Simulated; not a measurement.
**Na$_{3}$Sb: levels and charges under dearer methods**

A database entry relaxed whole under PBEsol at zero pressure (P6_3/mmc, No. 194):

```yaml
crystal:
  lattice:
    - [5.31278, 0.00000, 0.00000]
    - [-2.65639, 4.60101, 0.00000]
    - [0.00000, 0.00000, 9.45175]
  atoms:
    - { symbol: Na, position: [0.00000, 0.00000, 0.25000] }
    - { symbol: Na, position: [0.00000, 0.00000, 0.75000] }
    - { symbol: Na, position: [0.33333, 0.66667, 0.58244] }
    - { symbol: Na, position: [0.66667, 0.33333, 0.08244] }
    - { symbol: Na, position: [0.33333, 0.66667, 0.91756] }
    - { symbol: Na, position: [0.66667, 0.33333, 0.41756] }
    - { symbol: Sb, position: [0.33333, 0.66667, 0.25000] }
    - { symbol: Sb, position: [0.66667, 0.33333, 0.75000] }
```

Its volume is 28.88 Å³ an atom, -2.0 % against the entry's 29.48, which is old or was flagged in a check.

Single points on this cell with plane-wave PAW DFT (hybrids 420 eV; fermi-dirac occupations of width 0.020 eV; no moments): HSE06 on a 6×6×4 Γ-centred mesh; PBE0 on a 6×6×4 Γ-centred mesh. A PBEsol run on the same cell placed the band edges, to judge whether these meshes hold them.

Q: How do gap, pressure and charges move from level to level?

A: The runs give:

```csv
level,"gap (eV), or kind",pressure (GPa),Bader charge of Na (e),Bader charge of Sb (e)
HSE06,1.02,0.3,+0.77,-2.30
PBE0,1.56,0.2,+0.77,-2.31
```

PBE0 keeps its exact exchange at long range, where HSE06 screens it, and its gap is wider by 0.54 eV on their common mesh. Under PBEsol spin-orbit coupling moves the gap by -0.18 eV, which both lack.

Caveats: the relaxation kept the start's symmetry; HSE06 is read on its mesh and at the zone's corners, PBE0 on its mesh alone; hybrid pressures are good to a few tenths of a GPa; pressure is positive in compression.

Time and hardware: 5 timed runs behind this (inputs of 8 atoms) took 22 s to 12 min of wall time each (median 3.3 min), on 2 threads of AMD EPYC 7B13 (Zen 3). Launch command: `dft run input.yaml --threads 2 --pin off --max-ram 5632MiB --backend cpu --events-out ev --progress --plain --runs-dir out`. The hosts were shared, and the program was a development build.
